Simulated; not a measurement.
**Spin-resolved density of states of MnAu (Pm-3m)**

```
CELL_PARAMETERS angstrom
3.20776 0.00000 0.00000
0.00000 3.20776 0.00000
0.00000 0.00000 3.20776
ATOMIC_POSITIONS crystal
Mn 0.50000 0.50000 0.50000
Au 0.00000 0.00000 0.00000
```

The source of the geometry is a structure from the Materials Project; atoms and cell stay fixed.

Settings: PBE, 9×9×9 k mesh, Fermi–Dirac smearing of 0.03 eV. LAPW is all-electron LAPW. Site moments are integrated in spheres about the atoms. Start moments (μB): Mn1 4.

Task: Give the density of states by spin, smoothed by a Gaussian of 0.15 eV.

Result: 
```
E − E_F (eV)  majority (states/eV/cell)  minority (states/eV/cell)
       -7.00                       0.30                       0.22
       -6.75                       0.56                       0.30
       -6.50                       0.96                       0.44
       -6.25                       1.19                       0.75
       -6.00                       1.43                       1.15
       -5.75                       1.94                       1.53
       -5.50                       2.31                       2.02
       -5.25                       2.47                       2.04
       -5.00                       2.22                       2.23
       -4.75                       2.14                       2.35
       -4.50                       2.30                       2.13
       -4.25                       1.76                       2.39
       -4.00                       1.17                       1.96
       -3.75                       0.89                       0.94
       -3.50                       0.75                       0.62
       -3.25                       0.58                       0.57
       -3.00                       0.94                       0.42
       -2.75                       2.99                       0.37
       -2.50                       4.56                       0.32
       -2.25                       3.63                       0.27
       -2.00                       2.86                       0.23
       -1.75                       2.07                       0.19
       -1.50                       1.15                       0.23
       -1.25                       0.46                       0.30
       -1.00                       0.34                       0.62
       -0.75                       0.31                       0.80
       -0.50                       0.32                       0.70
       -0.25                       0.36                       0.67
        0.00                       0.36                       0.82
        0.25                       0.34                       1.25
        0.50                       0.32                       1.85
        0.75                       0.30                       2.08
        1.00                       0.29                       2.08
        1.25                       0.29                       1.70
        1.50                       0.28                       1.90
        1.75                       0.26                       2.42
        2.00                       0.23                       1.35
        2.25                       0.21                       0.61
        2.50                       0.20                       0.77
        2.75                       0.20                       0.72
        3.00                       0.24                       0.58
        3.25                       0.24                       0.51
        3.50                       0.24                       0.44
        3.75                       0.26                       0.32
        4.00                       0.30                       0.27
        4.25                       0.34                       0.26
        4.50                       0.35                       0.27
```
Site moments (μB): Mn1 4.02, Au2 0.09. Cell moment 4.16 μB.

Löwdin populations of d and f shells (filled inner shells left out):

| shell | up | down |
| --- | --- | --- |
| Mn1 3d | 4.86 | 0.73 |
| Au2 5d | 4.91 | 4.77 |

The runs typed with the search for lower states off end where their start leads. Spin–orbit coupling is left out although heavy atoms are present. These are results for the start and cell typed. The real compound can order otherwise, in a larger cell, or not at all, since semilocal functionals at zero temperature often overstate magnetism.

The run behind this (2 atoms in its input) needed 32 s (wall time) on one thread of Arm Neoverse V2, with a peak memory of 0.45 GiB. Command: `dft run input.yaml --threads 1 --pin off --max-ram 3072MiB --backend cpu --events-out ev --progress --plain --runs-dir out`. The host was shared, so the time is rough. The program was a development build.
